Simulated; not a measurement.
YSe: energy less free atoms and pressure against volume per atom

Results calculated with an electronic-structure code, not measured. Periodic Kohn-Sham DFT of a crystal at fixed atoms; pressure and stress are positive in compression; the energy is the free energy less that of spherical unpolarised free atoms; site moments are those in the method's own spheres, positive along +z.

Cell of the first row (space group Fm-3m, No. 225):
```
YSe
1.0
      0.0000     2.8168     2.8168
      2.8168     0.0000     2.8168
      2.8168     2.8168     0.0000
Y Se
1 1
Direct
  0.00000 0.00000 0.00000
  0.50000 0.50000 0.50000
```

Settings of every row: method all-electron LAPW; functional PBE; relativity scalar; k mesh 7x7x7; filling fermi-dirac; smearing width 0.03 eV; basis error target 0.25 meV/atom; nucleus gaussian.

Atom start moment: 0 on all atoms.

```
row  volume per atom (Å³)  energy less free atoms (eV/atom)  pressure (GPa)
  1                 22.35                           -5.7845           6.631
  2                23.051                                 ?               ?
  3                23.764                           -5.8163           0.886
  4                24.477                            -5.815          -1.388
  5                25.189                           -5.8044          -3.324
```

Question: what energy less free atoms and pressure should row 2 give?

Worked fit of energy less free atoms. Take u = (V_r/V)^(2/3) − 1 with V_r = 24.12 Å³ an atom, which is twice the finite (Eulerian) strain; such expansions in the strain, on which the Birch-Murnaghan equation of state is built, carry the rest volume and the bulk modulus. The shown rows have u = 0.05212, 0.00996, -0.00975, -0.0285. Least squares give energy less free atoms = −5.81693 − 0.0647 × u + 13.178 × u² eV/atom; a straight line predicts inner rows, each left out in turn, worse (root mean square 0.013 against 9.4e-05 eV/atom). All shown rows lie on it to the printed digit. Its lowest point lies at u = 0.0025, or V = 24.03 Å³ an atom, and the curvature there gives the bulk modulus at fixed shape and fractions, B = (4/9)(1 + u)² E″(u)/V = 78.5 GPa. The withheld row has u = 0.03068, so the fit gives −5.81693 − 0.0647 × (0.03068) + 13.178 × (0.03068)² = -5.8065 eV/atom.

The calculation gave -5.8066 eV/atom. The fit lies 0.0001 eV/atom (0.31 % of the column's range) above it, one unit of the last digit.

Worked fit of pressure. Take u = (V_r/V)^(2/3) − 1 with V_r = 24.12 Å³ an atom, which is twice the finite (Eulerian) strain; such expansions in the strain, on which the Birch-Murnaghan equation of state is built, carry the rest volume and the bulk modulus. The shown rows have u = 0.05212, 0.00996, -0.00975, -0.0285. Least squares give pressure = −0.2958 + 115.635 × u + 331.13 × u² GPa; a straight line predicts inner rows, each left out in turn, worse (root mean square 0.33 against 0.0078 GPa). The rows lie off it by 0.000, -0.003, 0.004, -0.002. The pressure vanishes at u = 0.0025, or V = 24.03 Å³ an atom, and there the bulk modulus at fixed shape and fractions is B = −V dP/dV = (2/3)(1 + u) dP/du = 78.4 GPa. The withheld row has u = 0.03068, so the fit gives −0.2958 + 115.635 × (0.03068) + 331.13 × (0.03068)² = 3.564 GPa.

The calculation gave 3.554 GPa. The fit lies 0.010 GPa (0.1 % of the column's range) above it; its largest miss of a shown row is 0.004 GPa.

Cost: 5 timed runs behind this (inputs of 2 atoms) needed 6.6 to 13 s of wall time each (median 6.7 s), on one thread (processor not recorded). The program was a development build.
